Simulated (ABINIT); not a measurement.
Here is an ABINIT 10.8.3 (patched build) calculation.

run.abi

```
pp_dirpath "./"
pseudos "Y.upf, N.upf"

acell 3.4485597718 3.4485597718 3.4485597718 Angstrom
rprim
     0.0000000000     0.7071067812     0.7071067812
     0.7071067812     0.0000000000     0.7071067812
     0.7071067812     0.7071067812     0.0000000000
ntypat 2
znucl 39 7
natom 2
typat 1 2
xcart
     0.0000000000     0.0000000000     0.0000000000
     2.4385000000     2.4385000000     2.4385000000 Angstrom

ecut 952.398519 eV

kptopt 1
ngkpt 6 6 6
nshiftk 1
shiftk 0.0 0.0 0.0

ixc 11

nband 10
occopt 1

nstep 100
tolvrs 1.0e-10
diemac 6.0

iomode 3
prtwf 0
prteig 0
prtebands 0
enunit 1
prtvol 2
prtden 1
prtvha 1
prtvclmb 1
prtpot 1
prtelf 1
```

Potentials or basis: PseudoDojo NC SR PBE v0.4.1 standard.

The run is started by

```bash
$ mpirun --bind-to none -np 8 abinit run.abi > log 2>&1
```

(1) Estimate the band gap on the k mesh.

(2) What does it give for the pressure?

Results:

(1) 0.16 eV, indirect (least direct gap 0.55 eV).

(2) 2.6 GPa.

Timing: a run of the PBE single point behind this (2 atoms in its input) took 5.2 s (wall time) on 8 MPI ranks of Arm Neoverse N1. The host was shared, so the time is rough.
